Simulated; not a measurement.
# Relaxation: LaS

input.yaml:

```yaml
crystal:
  lattice:
    - [0.0, 2.918839, 2.918839]
    - [2.918839, 0.0, 2.918839]
    - [2.918839, 2.918839, 0.0]
  atoms:
    - { symbol: S, position: [0.5, 0.5, 0.5] }
    - { symbol: La, position: [0.0, 0.0, 0.0] }
  symmetry: { tolerance: 0.0003 }
kpoints:
  mp_grid: { grid: [9, 9, 9], shift: [0, 0, 0] }
magnetization:
  noncollinear: true
  spin_orbit: true
scf:
  occupations: { method: fermi_dirac }
  lower_state_search: "off"
hamiltonian:
  pseudopotentials: { kind: paw_fr }
  xc: pbe
basis:
  ecutwfc: 420
  fft_grid_basis: typed
relax:
  max_steps: 80
  cell: { p_target: 0.0 }
  f_tol: 0.03
output:
  forces: true
  stress: true
  eigenvalues: true
  bader: true
  populations: true
  elf: true
  write_potential: true
  volumetric_format: npy
  dos:
    e_range: [-12, 8]
    de: 0.05
    projected: { site_lists: { La: [La], S: [S] } }
    method: { smearing: { sigma: 0.1, scheme: gaussian } }
checkpoint:
  read: saved_state
```

Launch command:

```bash
dft run input.yaml --threads 2 --pin off --max-ram 3584MiB --backend cpu --events-out ev --progress --plain --runs-dir out
```

Origin of the cell: a database entry, scaled a little.

The smearing width isn't typed, so it takes its default of 0.1 eV.

The saved state is a converged single point of the same cell.

Steps («new basis» is an SCF on plane waves selected anew at the same cell):

```
step  ΔF (meV/atom)  max force component (eV/Å)  P (GPa)  volume (Å³)  SCF iterations   step was
   1            0.0                       0.000     1.95        49.73               4   accepted
   2            1.8                       0.000    -2.17        52.40               5   rejected
   3           -3.4                       0.000    -0.10        50.96               8   accepted
   4           -3.4                       0.000     0.00        50.90               3   accepted
   5           -3.5                       0.000     0.00        50.90               5  new basis
```

The starting structure.

Space group Fm-3m (No. 225); the run's cell has a = 4.128 Å, b = 4.128 Å, c = 4.128 Å, α = 60.00°, β = 60.00°, γ = 60.00°. Shortest distances: La–S 2.92 Å.

After:

Space group Fm-3m (No. 225); the run's cell has a = 4.160 Å, b = 4.160 Å, c = 4.160 Å, α = 60.00°, β = 60.00°, γ = 60.00°. Shortest distances: La–S 2.94 Å.

```xyz
2
Lattice="0.0000 2.9415 2.9415 2.9415 0.0000 2.9415 2.9415 2.9415 0.0000" Properties=species:S:1:pos:R:3 pbc="T T T"
S     2.9415    2.9415    2.9415
La    0.0000    0.0000    0.0000
```

```yaml
Free_energy_lowered_by: 3.5 meV/atom
Volume_change: 2.35 %
Final_pressure: 0.00 GPa
Relaxation_steps_listed: 5
```

Caveats: no moments, though an odd count or open d shells may carry them; the relaxation held the start's symmetry, so the end may be a saddle point.

Time: 52 s on 2 threads of Arm Neoverse N1, on a shared host, peak memory 0.54 GiB, from a saved density.
